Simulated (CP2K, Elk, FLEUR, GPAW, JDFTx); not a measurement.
Fitting the LDA energy curve of C

```
CELL_PARAMETERS angstrom
2.52207 0.00000 0.00000
1.26103 2.18417 0.00000
1.26103 0.72806 2.05926
ATOMIC_POSITIONS crystal
C 0.75000 0.75000 0.75000
C 0.50000 0.50000 0.50000
```

The cell was scaled at fixed shape and fractions and run with CP2K, GTH_POTENTIALS C GTH-PADE-q4; TZVP-MOLOPT-PBE-GTH basis; LDA, k mesh 13 × 13 × 13 on the cell of 2 atoms, fermi-dirac occupations of 0.05 eV, no spin polarisation, no spin-orbit coupling. Energies are those that the program minimises, any entropy of the smearing included.

```csv
V (Å³/atom),energy over the lowest row (meV/atom)
5.3315,10.70
5.4450,1.75
5.5584,0.00
5.6718,?
5.7853,15.58
5.8987,31.78
6.0122,52.88
```

Q: Fit the third-order Birch-Murnaghan form, give V0, B0 and B′, and predict the energy left open.

A: With y = (V0/V)^(2/3), E = E0 + (9 V0 B0/16) [(y - 1)³ B′ + (y - 1)² (6 - 4y)]. Least squares through the rows shown give V0 = 5.5303 Å³/atom, E0 = -0.20 meV, B0 = 461.8 GPa (1 eV/Å³ = 160.218 GPa) and B′ = 3.68, with a largest miss of 0.01 meV. At V = 5.6718 the form with these constants gives 4.82 meV; the run gave 4.82 meV an atom. Other set-ups at this level, from all their volumes (Å³/atom, GPa): Elk, all-electron APW+lo, large basis: V0 5.510, B0 467.8; FLEUR, all-electron, FLAPW: V0 5.506, B0 468.2; GPAW, the program's PAW data sets (release 1.2.1) made for this functional: V0 5.513, B0 467.7; JDFTx, PseudoDojo-SR-LDA-0.4.1-standard: V0 5.533, B0 465.3. Measured volume: 5.672 Å³/atom at 293.15 K (COD entry, doi:10.1021/ja01156a043), so the fit lies -2.5 % from it. Measured modulus: 443 GPa (arxiv:1701.05631), so the fit lies +4.2 % from it. The runs are for a static lattice.

Wall times with 2 atoms in the input, where recorded: LDA equation of state in GPAW, 90 s on one thread of Arm Neoverse V1. The hosts were shared with other jobs, which can slow a run.
